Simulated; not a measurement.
**Debugging a calculation of Bi₂Te₃**

Someone meant to compute Bi₂Te₃ with r2SCAN, plane waves and PAW and wrote this input.

```yaml
crystal:
  lattice:
    - [2.2085012539, 1.2750787934, 9.94667]
    - [-2.2085012539, 1.2750787934, 9.94667]
    - [0.0, -2.5501575869, 9.94667]
  atoms:
    - { symbol: Bi, position: [0.812, 0.812, 0.812] }
    - { symbol: Bi, position: [0.402, 0.402, 0.402] }
    - { symbol: Te, position: [0.611, 0.611, 0.611] }
    - { symbol: Te, position: [0.2, 0.2, 0.2] }
    - { symbol: Te, position: [0.0, 0.0, 0.0] }
basis:
  ecutwfc: 130
kpoints:
  mp_grid: { grid: [12, 12, 12] }
hamiltonian:
  xc: r2scan
scf:
  occupations: { method: gaussian, width: 0.1 }
  max_iter: 89
output:
  forces: true
  stress: true
  eigenvalues: true
```

Command:

```bash
dft run input.yaml --threads 1 --pin off --max-ram 2560MiB --backend cpu --events-out ev --progress --plain --runs-dir out
```

Output, shortened (HF is the Harris–Foulkes energy, dr2 the density residual in eV):

```text
Pseudopotential: Bi, paw, valence charge 15, recommended cutoff 500 eV (meta_gga)
Pseudopotential: Te, paw, valence charge 16, recommended cutoff 500 eV (meta_gga)
Crystal: 5 atoms, lattice volume = 168.060 Å³
Basis set: ecut = 130 eV, 547 PW (Γ), FFT grids on a1−a3, a2−a3, a3, exchange–correlation on 72×72×160 points (64 copies of the dense FFT grid, shifted against one another)
Bands: 47, of which v1, the nominal top of the filled ones, is band 39 counted from 1 (38 counted from 0)
Symmetry: 6 space group operations
Space group: R3m (ITA 160), of the structure as read, at distance tolerance 5.5e-5 Å
k-points: 189 of 1728 (time reversal used)
PAW frozen core: Bi, regenerated for the run's functional (the file was generated under x = pbe(κ = 0.804, μ = 0.2195), c = pbe(β = 0.0667))
PAW frozen core: Te, regenerated for the run's functional (the file was generated under x = pbe(κ = 0.804, μ = 0.2195), c = pbe(β = 0.0667))
Initial density: superposition of atomic densities, corrected by the library's trained network
SCF iter   1: HF=-45285.950770 eV  Δρ=4.02e-1  dr2=1.73e2  dr2_τ=6.47e0
SCF iter   2: HF=-45212.621924 eV  Δρ=1.57e-1  dr2=5.23e1  dr2_τ=4.16e-1
SCF iter   3: HF=-45182.228229 eV  Δρ=3.75e-2  dr2=3.57e0  dr2_τ=8.35e-2
SCF iter   4: HF=-45181.801734 eV  Δρ=1.52e-2  dr2=7.69e-1  dr2_τ=1.90e-2
   ...
SCF iter  11: HF=-45181.571119 eV  Δρ=1.79e-5  dr2=1.69e-6  dr2_τ=1.24e-8
SCF iter  12: HF=-45181.571118 eV  Δρ=4.57e-6  dr2=2.01e-7  dr2_τ=1.13e-9
SCF iter  13: F=-45181.571118 eV  HF=-45181.571118 eV  Δρ=1.55e-6  dr2=4.16e-8  dr2_τ=8.78e-11
SCF 1 converged in 13 iterations: F = -45181.571118 eV  dr2 = 4.16e-8
SCF converged after 13 iterations
Free energy (F): -45181.571118 eV
E sigma→0 (E₀):  -45181.565711 eV
Entropy (-TS):   -0.010815 eV (-2.163 meV/atom)
Fermi energy:    9.118574 eV
--- Forces (eV/Å), atoms counted from 1 ---
  atom   1  Bi    -0.00000000    -0.00000000     3.18587487
  atom   2  Bi    -0.00000000    -0.00000000     2.99757932
  atom   3  Te    -0.00000000    -0.00000000     0.52496525
  atom   4  Te     0.00000000     0.00000000    -2.37290833
  atom   5  Te     0.00000000     0.00000000    -4.33636858
--- Stress (GPa, compression-positive) ---
        3.679161       0.000000       0.000000
        0.000000       3.679161       0.000000
       -0.000000       0.000000     -10.176684
  P = ⅓ Tr σ = -0.9395 GPa (-9.395 kbar)
```

**Question.** What is the cause?
A. Too few SCF iterations allowed
B. No spin polarisation on a magnet
C. A cutoff far under the potentials' need
D. A smearing wider than the gap allows
E. A charge on a gapped cell under fixed occupations

**Answer.** C. The plane waves can't represent the pseudo-wavefunctions. The cure is the recommended cutoff.

Fix (which also takes the iteration limit of the reference run):

```diff
 basis:
-  ecutwfc: 130
+  ecutwfc: 500
 scf:
-  max_iter: 89
```

Result of the mended run: no gap, a pressure of 0.98 GPa. The faulty run's energy lay 125 eV per atom higher.

The mended run took 8.7 min on 1 thread of Intel(R) Xeon(R) Processor @ 2.50GHz (Skylake/Cascade Lake), with other jobs on the host, peak memory 1.6 GiB.

This form isn't the usual stable structure of the compound.